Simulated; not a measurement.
Pd:

```xyz
1
Lattice="-1.5723 1.5723 1.5723 1.5723 -1.5723 1.5723 1.5723 1.5723 -1.5723" Properties=species:S:1:pos:R:3 pbc="T T T"
Pd    0.0000    0.0000    0.0000
```

This isn't the form of Pd at room conditions, which is fcc.

| Property | Result |
| --- | --- |
| Program | unnamed code |
| Task | relaxation of cell and atoms |
| Functional | RPBE |
| Dispersion | D3(BJ) |
| Potentials or basis | built-in PAW |
| Cutoff | 420 eV (not typed: the program's choice for these potentials) |
| k mesh | 12 × 12 × 12 |
| Occupations | fermi-dirac, width 0.05 eV |
| Spin | no spin polarisation |

At the start: volume 15.55 Å³/atom.

**Question.** Where does the relaxation end?

**Answer.** It ends after 8 steps and the volume is 12.97 Å³/atom (-16.6 %); space group Im-3m (No. 229, to 0.05 Å).

Step by step:
```csv
step,energy change (eV),largest force (eV/Å),volume (Å³)
1,0.0000,0.0000,15.55
2,-0.3397,0.0000,13.38
3,-0.3497,0.0000,12.77
4,-0.3525,0.0000,12.97
5,-0.3525,0.0000,12.96
6,-0.3501,0.0000,12.96
7,-0.3501,0.0000,12.97
8,-0.3501,0.0000,12.97
```

Final structure:
```cif
data_structure
_symmetry_space_group_name_H-M 'P 1'
_symmetry_Int_Tables_number 1
_cell_length_a 2.5634
_cell_length_b 2.5634
_cell_length_c 2.5634
_cell_angle_alpha 109.471
_cell_angle_beta 109.471
_cell_angle_gamma 109.471
_cell_volume 12.97
loop_
_atom_site_label
_atom_site_type_symbol
_atom_site_fract_x
_atom_site_fract_y
_atom_site_fract_z
_atom_site_occupancy
Pd1 Pd 0.00000 0.00000 0.00000 1
```

Caveat: the volume moved by over 15 %; the plane-wave basis is chosen anew once the cell has moved, so the energies of steps on either side of that aren't comparable; pairwise dispersion overbinds metals, which lowers pressure and volume; the PAW data sets come from PBE, with cores solved anew for the run's functional, which leaves a small shift of forces and pressure.

Timing: the RPBE+D3(BJ) cell relaxation behind this took 3.8 s of wall time on 2 threads of Arm Neoverse V2, with a peak memory of 0.27 GiB. Launch command: `dft run input.yaml --threads 2 --pin off --max-ram 5632MiB --backend cpu --events-out ev --progress --plain --runs-dir out`. The host was shared with other jobs. The program was a development build.
